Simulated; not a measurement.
Crystal: CrClO.

```
Cr Cl O
1.0
     3.19008    0.00000    0.00000
     0.00000    3.86656    0.00000
     0.00000    0.00000    7.95246
Cr Cl O
2 2 2
Direct
  0.50000 0.50000 0.89396
  0.00000 0.00000 0.10604
  0.50000 0.00000 0.31858
  0.00000 0.50000 0.68142
  0.00000 0.50000 0.05218
  0.50000 0.00000 0.94782
```

The cell is a database's computed one.

Base run:

```yaml
Program: an electronic-structure code
Functional: PBEsol
Potentials_or_basis: built-in PAW
Cutoff: "420 eV (not typed: the program's choice for these potentials)"
k_mesh: 8 × 7 × 4
Occupations: fermi-dirac, width 0.05 eV
Spin: collinear spin, ferromagnetic start
Starting_moments: "[3.0, 3.0, 0.0, 0.0, 0.0, 0.0] μB"
Hubbard_terms: Cr d U = 6 eV
```

Its results: band gap on the k mesh 1.91 eV, indirect (least direct gap 2.10 eV); pressure 2.1 GPa; net moment 6.00 μB per cell; site moments Cr +2.56; Cl -0.07; O -0.11 μB; largest force 0.183 eV/Å.

The run is repeated on the same cell with these changes: hubbard terms from Cr d U = 6 eV to Cr d U = 5 eV. What comes out?

Band gap on the k mesh 1.80 eV, indirect (least direct gap 1.96 eV); pressure 1.3 GPa; net moment 6.00 μB per cell; site moments Cr +2.53; Cl -0.05; O -0.09 μB; largest force 0.102 eV/Å.

Caveats: the magnetic or orbital state may not be the lowest; this functional lacks dispersion, which binds the layers, so the pressure and a relaxed spacing across them are unreliable; only a ferromagnetic start was run, and an antiferromagnetic order may lie lower in energy; the PAW data sets come from PBE, with cores solved anew for the run's functional, which leaves a small shift of forces and pressure.

A k mesh can miss the band edges.

Of two timed runs behind this (PBEsol+U band structure; inputs of 6 atoms), the shorter took 78 s of wall time and the longer 98 s, on 2 threads of Intel Xeon Platinum 8259CL (Skylake/Cascade Lake). Launch command: `dft run input.yaml --threads 2 --pin off --max-ram 5632MiB --backend cpu --events-out ev --progress --plain --runs-dir out`. The hosts were shared with other jobs. The program was a development build.
